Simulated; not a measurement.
# RbCNO: the band gap up the ladder of functionals

An exercise on one series of results from a longer session: the logs are not shown, and one member is left open.

Code: an electronic-structure code. PAW datasets, plane waves. Computed at 0 K without zero-point motion; spin polarisation is off.

## The system as given

The cell was relaxed beforehand with r2SCAN.

The symmetry is Ima2 (No. 46, orthorhombic); a = 7.386 Å, b = 6.242 Å, c = 6.305 Å in the conventional setting, 18.17 Å³ an atom. Near Rb stand 4 O at 3.05–3.07 Å and 4 N at 3.05–3.07 Å; near C stand 1 N at 1.19 Å and 1 O at 1.22 Å; near N stand 1 C at 1.19 Å; near O stand 1 C at 1.22 Å.

The structure in full:

```
CELL_PARAMETERS angstrom
-3.69291 3.12106 3.15245
3.69291 -3.12106 3.15245
3.69291 3.12106 -3.15245
ATOMIC_POSITIONS crystal
Rb 0.24843 0.24843 0.00000
Rb 0.24843 0.74843 0.50000
C 0.75025 0.00141 0.24884
C 0.75256 0.50141 0.75116
N 0.75286 0.13652 0.11634
N 0.02019 0.63652 0.88366
O 0.74943 0.86363 0.38580
O 0.47784 0.36363 0.61420
```

The first run:

Contents of input.yaml:

```yaml
crystal:
  lattice:
    - [-3.6929065838, 3.1210592704, 3.1524471108]
    - [3.6929065838, -3.1210592704, 3.1524471108]
    - [3.6929065838, 3.1210592704, -3.1524471108]
  atoms:
    - { symbol: Rb, position: [0.2484309953, 0.2484309953, 0.0] }
    - { symbol: Rb, position: [0.2484309953, 0.7484309953, 0.5] }
    - { symbol: C, position: [0.7502545063, 0.001409681, 0.2488448252] }
    - { symbol: C, position: [0.7525648558, 0.501409681, 0.7511551748] }
    - { symbol: "N", position: [0.7528597679, 0.1365237795, 0.1163359884] }
    - { symbol: "N", position: [0.0201877911, 0.6365237795, 0.8836640116] }
    - { symbol: O, position: [0.7494340219, 0.8636345442, 0.3857994777] }
    - { symbol: O, position: [0.4778350666, 0.3636345442, 0.6142005223] }
kpoints:
  mp_grid: { grid: [6, 6, 6] }
  band_path:
    path:
      - [[0.0, 0.0, 0.0], [-0.5, 0.5, 0.5], [-0.4285695472183, 0.4285695472183, 0.5714304527817]]
      - [[0.4285695472183, -0.4285695472183, 0.4285695472183], [0.0, 0.0, 0.0], [0.4321792807569, 0.4321792807569, -0.4321792807569]]
      - [[-0.4321792807569, 0.5678207192431, 0.4321792807569], [-0.5, 0.5, 0.5]]
      - [[0.0, 0.0, 0.0], [1.387543035963e-17, 0.5, -1.387543035963e-17], [0.25, 0.25, 0.25], [0.5, 1.387543035963e-17, -1.387543035963e-17], [0.0, 0.0, 0.0], [-1.17495931836e-17, 1.17495931836e-17, 0.5], [0.25, 0.25, 0.25]]
    npoints: 10
hamiltonian:
  xc: pbe
scf:
  occupations: { method: fermi_dirac, width: 0.02 }
  n_extra_bands: 6
output:
  forces: true
  stress: true
  eigenvalues: true
```

Run with:

```console
dft run input.yaml --threads 4 --pin off --max-ram 5529MiB --backend cpu --events-out ev --progress --plain --runs-dir out
```

Steps of the session up to this table: Band structure with PBE; Single point with r2SCAN; HSE06 at the same geometry; PBE+SOC at the same geometry; Single point with PBE0.

One of the session's tables, all rows but one given; the rest of the session is left out.

| level | gap (eV) |
| --- | --- |
| PBE | 4.75 |
| r2SCAN | ? |
| HSE06 | 6.16 |
| PBE+SOC | 4.75 |
| PBE0 | 6.92 |

Estimate the missing values for r2SCAN.

The run gave: gap (eV): 5.22. In the column «gap (eV)» it lies between PBE+SOC (4.75) and HSE06 (6.16).

Meshes: PBE 6×6×6, r2SCAN 6×6×6, HSE06 4×4×4, PBE+SOC 6×6×6, PBE0 4×4×4

What this shows: The gap runs from 4.75 eV (PBE) to 6.92 eV (PBE0). PBE reaches 77 % of the HSE06 value, and r2SCAN 85 %. PBE0 lies 0.76 eV above HSE06, which differs from it by screening the long-range exchange.

Limits of these values: Warnings in the runs' records: stress exchange threshold loose, stress scf threshold loose.

Cost: 5 timed runs behind this (inputs of 8 atoms) took 3.9 to 52 s of wall time each (median 14 s), on 4 threads of AMD EPYC 9R45 (Zen 5). Among them: PBE band structure, 3.9 s; r2SCAN single point, 5 s; PBE0 single point, 51 s; HSE06 single point, 52 s. This isn't a like-for-like benchmark. The hosts were shared, so the times are rough. The program was a development build.
